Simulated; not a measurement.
Least gaps of 7 solids at two levels of theory, each on its r2SCAN cell, computed with an electronic-structure code; one solid is withheld. Hybrids mostly run on coarser meshes. The set is drawn from solids with one anion, without Pb, Bi, Tl or Hg, whose band edges agree at both levels. (Simulation; spin polarisation is off.)

| solid | HSE06 (eV) | PBE0 (eV) | edges, HSE06 |
| --- | --- | --- | --- |
| InCo3SnS2 (R-3m) | 0.72 | 1.37 | L → F |
| SrZrS3 (Pnma) | 1.39 | 2.07 | Γ |
| Sc2ZnS4 (Fd-3m) | 1.57 | 2.24 | Γ |
| Rb2S (antifluorite) | 2.92 | 3.62 | X → Γ |
| SrLi2GeS4 (I-42m) | 3.24 | 3.95 | M |
| SrLi2SnS4 (I-42m) | 3.64 | 4.34 | M → Γ |

Q: Fit a straight line y = a x + b, with x the HSE06 gap and y the PBE0 gap.

A: n = 6, Σx = 13.480, Σy = 17.590, Σx² = 37.189, Σxy = 46.547. Then a = (nΣxy − ΣxΣy)/(nΣx² − (Σx)²) = 1.018 and b = (Σy − aΣx)/n = +0.645 eV. The standard error of a is 0.003, and the residuals are InCo3SnS2 -0.01, SrZrS3 +0.01, Sc2ZnS4 0.00, Rb2S 0.00, SrLi2GeS4 +0.01, SrLi2SnS4 -0.01 eV.

Q: K2S (antifluorite) has an HSE06 gap of 3.31 eV. Predict its PBE0 gap.

A: 1.018 × 3.31 + (0.645) = 4.01 eV; the run gives 4.01 eV. The miss, 0.00 eV, is within the scatter of the fitted rows (largest residual 0.01 eV).

Q: Is the correction a rigid shift, or does it grow with the gap?

A: The slope, 1.018 ± 0.003, differs from one by more than twice its error, so the correction grows with the gap; a rigid shift would be +0.69 eV. The row-by-row corrections run from +0.65 to +0.71 eV.

No spin-orbit coupling is included; it can move band edges with weight on the heavy atoms by tenths of an eV.

The meshes of the hybrids are coarse, so their gaps aren't converged to the digits shown.

Cost: 33 of the runs behind this (inputs of 3 to 20 atoms) needed 1.6 s to 3.4 min of wall time each (median 28 s), on 2 to 4 threads of various AMD EPYC and Intel Xeon processors (where recorded), plus one NVIDIA H100 GPU for 12 of the runs. Some hosts were shared, and the program was a development build.
